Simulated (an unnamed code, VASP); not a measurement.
# NiS2 (Vaesite) in two plane-wave programs

Aim: how closely do two programs agree when they are given the same cell, functional and k mesh? The two relaxations start from unlike cells of this crystal (the structure described is the unnamed code's start), so only their ends are compared.

Calculated with the unnamed code; plane waves, with VASP 6.6.1 beside it; PBEsol.

## Step 1: The structure

Symmetry: Pa-3, No. 205, cubic system. The conventional cell has a = 5.686 Å, b = 5.686 Å, c = 5.686 Å, α = 90.00°, β = 90.00°, γ = 90.00°. Nearest to Ni lie 6 S at 2.40 Å. Nearest to S lie 1 S at 2.07 Å and 3 Ni at 2.40 Å. Farther neighbours and most contacts between anions are not listed.

Structure file:

```xyz
12
Lattice="5.6865 0.0000 0.0000 0.0000 5.6865 0.0000 0.0000 0.0000 5.6865" Properties=species:S:1:pos:R:3 pbc="T T T"
Ni    0.0000    0.0000    0.0000
Ni    2.8432    0.0000    2.8432
Ni    2.8432    2.8432    0.0000
Ni    0.0000    2.8432    2.8432
S     2.2451    2.2451    2.2451
S     0.5981    3.4414    5.0884
S     5.0884    0.5981    3.4414
S     3.4414    5.0884    0.5981
S     3.4414    3.4414    3.4414
S     5.0884    2.2451    0.5981
S     0.5981    5.0884    2.2451
S     2.2451    0.5981    5.0884
```

## Step 2: VASP: relaxation of cell and atoms, PBEsol

The relaxed volume is the usual yardstick between codes: in a stiff, nearly cubic crystal its relative difference is about their pressure difference at one cell divided by the bulk modulus.

Lines of VASP's logs that name or quote its potential files are left out.

File INCAR:

```
SYSTEM = NiS2
PREC = Accurate
ENCUT = 600
EDIFF = 1E-07
NELM = 200
ISMEAR = -1
SIGMA = 0.05
LREAL = .FALSE.
ALGO = Normal
GGA = PS
NBANDS = 62
ISPIN = 2
MAGMOM = 0 0 0 0 0 0 0 0 0 0 0 0
LASPH = .TRUE.
LMAXMIX = 4
LORBIT = 11
LWAVE = .FALSE.
LCHARG = .FALSE.
ISIF = 3
IBRION = 2
NSW = 80
EDIFFG = -0.005
GGA_COMPAT = .FALSE.
NELMIN = 4
KPAR = 2
```

File POSCAR:

```
NiS2
1.0
    5.5215395361      0.0000000000      0.0000000000
    0.0000000000      5.5215395361      0.0000000000
    0.0000000000      0.0000000000      5.5215395361
Ni S
4 8
Direct
    0.0000000000      0.0000000000      0.0000000000
    0.5000000000      0.0000000000      0.5000000000
    0.5000000000      0.5000000000      0.0000000000
    0.0000000000      0.5000000000      0.5000000000
    0.3911211591      0.3911211591      0.3911211591
    0.1088788409      0.6088788409      0.8911211591
    0.8911211591      0.1088788409      0.6088788409
    0.6088788409      0.8911211591      0.1088788409
    0.6088788409      0.6088788409      0.6088788409
    0.8911211591      0.3911211591      0.1088788409
    0.1088788409      0.8911211591      0.3911211591
    0.3911211591      0.1088788409      0.8911211591
```

File KPOINTS:

```
Automatic mesh
0
Gamma
5 5 5
0 0 0
```

Potentials, in the order of the species: Ni and S (PBE family, release 64).

On the command line:

```
> mpirun -np 2 vasp_std
```

Numbers of over 12 decimals in the logs are rounded to 6 here.

Output:

```text
[banner, memory and clock lines left out]
running    2 mpi-ranks, on    1 nodes
 distrk:  each k-point on    1 cores,    2 groups
 distr:  one band on    1 cores,    1 groups

 POSCAR found type information on POSCAR NiS
 POSCAR found :  2 types and      12 ions
|                                                                             |
|               ----> ADVICE to this user running VASP <----                  |
|                                                                             |
|     You enforced a specific xc type in the INCAR file but a different       |
|     [... a line on the potential file left out ...]
|     I HOPE YOU KNOW WHAT YOU ARE DOING!                                     |
|                                                                             |

 LDA part: xc-table for (Slater+PW92), standard interpolation
 POSCAR, INCAR and KPOINTS ok, starting setup
 FFT: planning ... GRIDC
 FFT: planning ... GRID_SOFT
 FFT: planning ... GRID
 WAVECAR not read
 entering main loop
       N       E                     dE             d eps       ncg     rms          rms(c)
DAV:   1     0.838251424705E+03    0.83825E+03   -0.40451E+04  2728   0.170E+03
DAV:   2     0.535727172564E+02   -0.78468E+03   -0.74253E+03  2728   0.413E+02
DAV:   3    -0.614788448954E+02   -0.11505E+03   -0.10828E+03  3220   0.159E+02
DAV:   4    -0.690906935550E+02   -0.76118E+01   -0.74663E+01  3288   0.399E+01
DAV:   5    -0.694076734945E+02   -0.31698E+00   -0.31602E+00  3736   0.816E+00    0.416E+01
DAV:   6    -0.821393369568E+02   -0.12732E+02   -0.10347E+02  3644   0.121E+02    0.461E+01
DAV:   7    -0.636986135681E+02    0.18441E+02   -0.37581E+01  3484   0.106E+02    0.159E+01
DAV:   8    -0.648809657570E+02   -0.11824E+01   -0.12822E+01  4032   0.268E+01    0.964E+00
DAV:   9    -0.640767295190E+02    0.80424E+00   -0.21778E+00  3722   0.180E+01    0.159E+00
DAV:  10    -0.640825074584E+02   -0.57779E-02   -0.12920E-01  3160   0.138E+00    0.111E+00
DAV:  11    -0.640805773332E+02    0.19301E-02   -0.19905E-02  3738   0.888E-01    0.654E-01
DAV:  12    -0.640794706372E+02    0.11067E-02   -0.56603E-03  3456   0.959E-01    0.150E-01
DAV:  13    -0.640794489085E+02    0.21729E-04   -0.72248E-04  3632   0.158E-01    0.976E-02
DAV:  14    -0.640793707905E+02    0.78118E-04   -0.11141E-04  4088   0.107E-01    0.414E-02
DAV:  15    -0.640793693018E+02    0.14887E-05   -0.43138E-05  4136   0.426E-02    0.328E-02
DAV:  16    -0.640793698848E+02   -0.58298E-06   -0.23815E-06  3536   0.105E-02    0.245E-02
DAV:  17    -0.640793699783E+02   -0.93511E-07   -0.77905E-07  3248   0.395E-03
   1 F= -.64079370E+02 E0= -.64049293E+02  d E =-.640794E+02  mag=    -0.0000
 curvature:   0.00 expect dE= 0.000E+00 dE for cont linesearch  0.000E+00
 trial: gam= 0.00000 g(F)=  0.856E-06 g(S)=  0.477E-04 ort = 0.000E+00 (trialstep = 0.100E+01)
 search vector abs. value=  0.486E-04
 bond charge predicted
       N       E                     dE             d eps       ncg     rms          rms(c)
DAV:   1    -0.640799091498E+02   -0.53927E-03   -0.65986E-03  3352   0.705E-01    0.227E-01
DAV:   2    -0.640806631575E+02   -0.75401E-03   -0.69172E-03  3432   0.118E+00    0.300E-01
DAV:   3    -0.640793608842E+02    0.13023E-02   -0.28174E-03  3432   0.831E-01    0.521E-02
DAV:   4    -0.640793418520E+02    0.19032E-04   -0.25251E-04  3028   0.547E-02    0.254E-02
DAV:   5    -0.640793360210E+02    0.58309E-05   -0.14050E-05  3688   0.475E-02    0.110E-02
DAV:   6    -0.640793369998E+02   -0.97878E-06   -0.55757E-06  3180   0.914E-03    0.626E-03
DAV:   7    -0.640793372878E+02   -0.28799E-06   -0.52490E-07  2528   0.104E-02    0.397E-03
DAV:   8    -0.640793370935E+02    0.19431E-06   -0.35374E-07  2640   0.715E-03    0.786E-04
DAV:   9    -0.640793370997E+02   -0.61764E-08   -0.13887E-07  1934   0.165E-03
   2 F= -.64079337E+02 E0= -.64049280E+02  d E =0.328786E-04  mag=    -0.0000
 trial-energy change:    0.000033  1 .order    0.000012   -0.000049    0.000073
 step:   0.2231(harm=  0.3991)  dis= 0.00001  next Energy=   -64.079375 (dE=-0.519E-05)
 bond charge predicted
       N       E                     dE             d eps       ncg     rms          rms(c)
DAV:   1    -0.640797170648E+02   -0.37997E-03   -0.39917E-03  3334   0.552E-01    0.175E-01
DAV:   2    -0.640801580026E+02   -0.44094E-03   -0.41090E-03  3414   0.911E-01    0.231E-01
DAV:   3    -0.640793885478E+02    0.76945E-03   -0.16717E-03  3408   0.637E-01    0.409E-02
DAV:   4    -0.640793751722E+02    0.13376E-04   -0.14915E-04  2986   0.437E-02    0.191E-02
DAV:   5    -0.640793703581E+02    0.48141E-05   -0.81410E-06  3704   0.358E-02    0.819E-03
DAV:   6    -0.640793695557E+02    0.80242E-06   -0.32883E-06  3180   0.716E-03    0.479E-03
DAV:   7    -0.640793692825E+02    0.27318E-06   -0.25560E-07  2076   0.719E-03    0.295E-03
DAV:   8    -0.640793691511E+02    0.13141E-06   -0.22403E-07  2192   0.571E-03    0.510E-04
DAV:   9    -0.640793691509E+02    0.25830E-09   -0.11678E-07  1720   0.130E-03
   3 F= -.64079369E+02 E0= -.64049299E+02  d E =0.827435E-06  mag=    -0.0000
 curvature:  -0.18 expect dE=-0.856E-06 dE for cont linesearch -0.471E-06
 trial: gam= 0.00000 g(F)=  0.150E-05 g(S)=  0.319E-05 ort =-0.112E-04 (trialstep = 0.845E+00)
 search vector abs. value=  0.469E-05
 reached required accuracy - stopping structural energy minimisation
```

Parts of OUTCAR (step 2):

```text
ion  position               nearest neighbor table
   1  0.000  0.000  0.000-   6 2.32   7 2.32   8 2.32  10 2.32  11 2.32  12 2.32
   2  0.500  0.000  0.500-   5 2.32   7 2.32   8 2.32   9 2.32  11 2.32  12 2.32
   3  0.500  0.500  0.000-   5 2.32   6 2.32   8 2.32   9 2.32  10 2.32  12 2.32
   4  0.000  0.500  0.500-   5 2.32   6 2.32   7 2.32   9 2.32  10 2.32  11 2.32
   5  0.391  0.391  0.391-   9 2.08   3 2.32   4 2.32   2 2.32
   6  0.109  0.609  0.891-  10 2.08   3 2.32   4 2.32   1 2.32
   7  0.891  0.109  0.609-  11 2.08   2 2.32   4 2.32   1 2.32
   8  0.609  0.891  0.109-  12 2.08   2 2.32   3 2.32   1 2.32
   9  0.609  0.609  0.609-   5 2.08   3 2.32   4 2.32   2 2.32
  10  0.891  0.391  0.109-   6 2.08   3 2.32   4 2.32   1 2.32
  11  0.109  0.891  0.391-   7 2.08   2 2.32   4 2.32   1 2.32
  12  0.391  0.109  0.891-   8 2.08   2 2.32   3 2.32   1 2.32

  LATTYP: Found a simple cubic cell.
 ALAT       =     5.5215395361

 Subroutine GETGRP returns: Found 24 space group operations
 (whereof  6 operations were pure point group operations)

The static configuration has the point symmetry S_6 .
 The point group associated with its full space group is T_h .

 Found     11 irreducible k-points:

   k-points           NKPTS =     11   k-points in BZ     NKDIM =     11   number of bands    NBANDS=     62

   dimension x,y,z NGX =    48 NGY =   48 NGZ =   48
   dimension x,y,z NGXF=    96 NGYF=   96 NGZF=   96

   ENCUT  =  600.0 eV  44.10 Ry    6.64 a.u.  11.03 11.03 11.03*2*pi/ulx,y,z

   NELECT =      88.0000    total number of electrons

 k-points in reciprocal lattice and weights: Automatic mesh
   0.00000000  0.00000000  0.00000000       0.008
   0.20000000  0.00000000  0.00000000       0.048
   0.40000000  0.00000000  0.00000000       0.048
   0.20000000  0.20000000  0.00000000       0.096
   0.40000000  0.20000000  0.00000000       0.096
  -0.20000000  0.40000000  0.00000000       0.096
   0.40000000  0.40000000  0.00000000       0.096
   0.20000000  0.20000000  0.20000000       0.064
   0.40000000  0.20000000  0.20000000       0.192
   0.40000000  0.40000000  0.20000000       0.192
   0.40000000  0.40000000  0.40000000       0.064

 average (electrostatic) potential at core
       1 -82.8024       2 -82.8024       3 -82.8024       4 -82.8024       5 -84.3396
       6 -84.3396       7 -84.3396       8 -84.3396       9 -84.3396      10 -84.3396
      11 -84.3396      12 -84.3396

 E-fermi :   8.7836

 spin component 1
 k-point     1 :       0.0000    0.0000    0.0000
  band No.  band energies     occupation
    ...
     39       6.6785      1.00000
     40       6.7881      1.00000
     41       8.1110      1.00000
     42       8.1110      1.00000
     43       8.1110      1.00000
     44       9.3107      0.00003
     45       9.9381      0.00000
     46       9.9381      0.00000
     47       9.9381      0.00000
     48      10.6300      0.00000
    ...

 k-point     2 :       0.2000    0.0000    0.0000
  band No.  band energies     occupation
    ...
     39       6.7379      1.00000
     40       6.8146      1.00000
     41       8.0772      1.00000
     42       8.1370      1.00000
     43       8.1413      1.00000
     44       9.2704      0.00006
     45       9.7548      0.00000
     46       9.7940      0.00000
     47       9.9263      0.00000
     48      10.2350      0.00000
    ...

 k-point     3 :       0.4000    0.0000    0.0000
  band No.  band energies     occupation
    ...
     40       6.9078      1.00000
     41       8.1088      1.00000
     42       8.4289      0.99917
     43       8.4356      0.99905
     44       8.6329      0.95323
     45       9.1368      0.00085
     46       9.2716      0.00006
     47       9.9881      0.00000
     48      10.1660      0.00000
     49      10.5429      0.00000
    ...

 k-point     4 :       0.2000    0.2000    0.0000
  band No.  band energies     occupation
    ...
     39       6.7559      1.00000
     40       6.8477      1.00000
     41       8.0687      1.00000
     42       8.1161      1.00000
     43       8.2450      0.99998
     44       9.2636      0.00007
     45       9.4784      0.00000
     46       9.5943      0.00000
     47       9.7837      0.00000
     48      10.0583      0.00000
    ...

 k-point     5 :       0.4000    0.2000    0.0000
  band No.  band energies     occupation
    ...
     40       6.8810      1.00000
     41       8.0869      1.00000
     42       8.4373      0.99902
     43       8.5417      0.99214
     44       8.5688      0.98655
     45       9.0892      0.00221
     46       9.1164      0.00129
     47       9.7739      0.00000
     48       9.8639      0.00000
     49      10.5430      0.00000
    ...

 k-point     6 :      -0.2000    0.4000    0.0000
  band No.  band energies     occupation
    ...
     40       6.8892      1.00000
     41       8.0926      1.00000
     42       8.3223      0.99990
     43       8.5393      0.99251
     44       8.5546      0.98985
     45       9.0640      0.00366
     46       9.2660      0.00006
     47       9.4357      0.00000
     48       9.7362      0.00000
     49      10.6058      0.00000
    ...

  Total        0.0162622      0.0162622      0.0162622     -0.0000000      0.0000000      0.0000000
  in kB        0.1548045      0.1548045      0.1548045     -0.0000000      0.0000000      0.0000000
  external PRESSURE =       0.1548045 kB  Pullay stress =       0.0000000 kB

  energy-cutoff  :      600.00
  volume of cell :      168.31
      direct lattice vectors                 reciprocal lattice vectors
     5.521228119 -0.000000000  0.000000000     0.181119124  0.000000000 -0.000000000
    -0.000000000  5.521228119  0.000000000     0.000000000  0.181119124 -0.000000000
     0.000000000  0.000000000  5.521228119     0.000000000  0.000000000  0.181119124

 POSITION                                       TOTAL-FORCE (eV/Angst)
 -----------------------------------------------------------------------------------
      0.00000      0.00000      0.00000         0.000000      0.000000      0.000000
      2.76061     -0.00000      2.76061         0.000000      0.000000      0.000000
      2.76061      2.76061      0.00000         0.000000      0.000000      0.000000
      0.00000      2.76061      2.76061         0.000000     -0.000000      0.000000
      2.15946      2.15946      2.15946        -0.001139     -0.001139     -0.001139
      0.60115      3.36177      4.92007         0.001139      0.001139     -0.001139
      4.92007      0.60115      3.36177        -0.001139      0.001139      0.001139
      3.36177      4.92007      0.60115         0.001139     -0.001139      0.001139
      3.36177      3.36177      3.36177         0.001139      0.001139      0.001139
      4.92007      2.15946      0.60115        -0.001139     -0.001139      0.001139
      0.60115      4.92007      2.15946         0.001139     -0.001139     -0.001139
      2.15946      0.60115      4.92007        -0.001139      0.001139     -0.001139
 -----------------------------------------------------------------------------------
    total drift:                                0.000000      0.000000     -0.000000

  FREE ENERGIE OF THE ION-ELECTRON SYSTEM (eV)
  ---------------------------------------------------
  free  energy   TOTEN  =       -64.0793691509 eV

  energy  without entropy=      -64.0192296855  energy(sigma->0) =      -64.04929942

 reached required accuracy - stopping structural energy minimisation

 total charge
# of ion       s       p       d       tot
------------------------------------------
    1        0.425   0.546   8.410   9.381
    2        0.425   0.546   8.410   9.381
    3        0.425   0.546   8.410   9.381
    4        0.425   0.546   8.410   9.381
    5        1.363   2.253   0.000   3.615
    6        1.363   2.253   0.000   3.615
    7        1.363   2.253   0.000   3.615
    8        1.363   2.253   0.000   3.615
    9        1.363   2.253   0.000   3.615
   10        1.363   2.253   0.000   3.615
   11        1.363   2.253   0.000   3.615
   12        1.363   2.253   0.000   3.615
--------------------------------------------------
tot         12.601  20.207  33.638  66.446

 magnetization (x)
# of ion       s       p       d       tot
------------------------------------------
    1        0.000   0.000   0.000   0.000
    2        0.000   0.000   0.000   0.000
    3        0.000   0.000   0.000   0.000
    4        0.000   0.000   0.000   0.000
    5       -0.000   0.000   0.000   0.000
    6       -0.000   0.000   0.000   0.000
    7       -0.000   0.000   0.000   0.000
    8       -0.000   0.000   0.000   0.000
    9       -0.000   0.000   0.000   0.000
   10       -0.000   0.000   0.000   0.000
   11       -0.000   0.000   0.000   0.000
   12       -0.000   0.000   0.000   0.000
--------------------------------------------------
tot          0.000   0.000   0.000   0.000

[... 1 further part left out ...]
```

CONTCAR:

```
NiS2
   1.00000000000000
     5.5212281188394998   -0.0000000000000000    0.0000000000000000
    -0.0000000000000000    5.5212281188394998    0.0000000000000000
     0.0000000000000000    0.0000000000000000    5.5212281188394998
  Ni              S
     4     8
Direct
     0.0000000000000000    0.0000000000000000    0.0000000000000000
     0.5000000000000000    0.0000000000000000    0.5000000000000000
     0.5000000000000000    0.5000000000000000    0.0000000000000000
     0.0000000000000000    0.5000000000000000    0.5000000000000000
     0.3911194846113521    0.3911194846113521    0.3911194846113521
     0.1088805153886479    0.6088805153886480    0.8911194846113520
     0.8911194846113520    0.1088805153886479    0.6088805153886480
     0.6088805153886480    0.8911194846113520    0.1088805153886479
     0.6088805153886480    0.6088805153886480    0.6088805153886480
     0.8911194846113520    0.3911194846113521    0.1088805153886479
     0.1088805153886479    0.8911194846113520    0.3911194846113521
     0.3911194846113521    0.1088805153886479    0.8911194846113520
```

This run allows spin, but its moments start at zero, where symmetry between the spins tends to hold them, although Ni can carry a moment. The run keeps the 24 symmetry operations of its start, so it cannot find a distortion of lower symmetry.

(Continued in part 2 of 2.)

[Lines on the potential files, build, host, timing and source positions are cut from VASP's logs without a mark.]

[Logs are printed without paths, hosts, clocks, repeated set-up lines and the standing remarks that a program may print on its own settings, such as how far it seeks lower states.]

[Hosts, paths, dates, database ids (printed as entryN), source tags and the programs' standing remarks are cut or masked in the printed files.]

[VASP runs that did not converge can be left out without a line of their own.]
